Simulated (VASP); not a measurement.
A run of VASP 6.6.1 is set up as follows.

The input INCAR:

```
SYSTEM = Mg2Ge
  PREC = Accurate
  ENCUT = 520
  EDIFF = 1E-7
  ISMEAR = 0
  SIGMA = 0.01
  LREAL = .False.
  LASPH = .True.
  NELM = 80
  ALGO = Fast
  ISIF = 2
  LWAVE = .False.
  LCHARG = .False.
  GGA = PS
  NBANDS = 16
```

The input KPOINTS:

```
regular mesh
0
Gamma
  10 10 10
  0 0 0
```

POSCAR

```
Mg2Ge
1.0
    0.0000000000      3.1821803056      3.1821803056
    3.1821803056      0.0000000000      3.1821803056
    3.1821803056      3.1821803056      0.0000000000
Mg Ge
2 1
Direct
    0.2500000000      0.2500000000      0.2500000000
    0.7500000000      0.7500000000      0.7500000000
    0.0000000000      0.0000000000      0.0000000000
```

Potentials or basis: VASP PAW PBE potentials, release 64 (Mg, Ge_d).

Command:

```console
$ cat potpaw_PBE.64/Mg/POTCAR potpaw_PBE.64/Ge_d/POTCAR > POTCAR
$ mpirun -np 1 vasp_std > vasp.out
```

**Question.** Predict the pressure.

**Answer.** -0.1 GPa.

**Question.** Predict the band gap on the k mesh.

**Answer.** 0.08 eV, indirect (least direct gap 1.04 eV).

Caveat: the PAW data sets were made with another functional, which shifts forces and pressure a little. A k mesh can miss the band edges.

Time and hardware: the PBEsol single point behind this (3 atoms in its input) took 38 s of wall time on one MPI rank of Intel Xeon Platinum 8488C (Sapphire Rapids). The host was shared, so the time is rough.
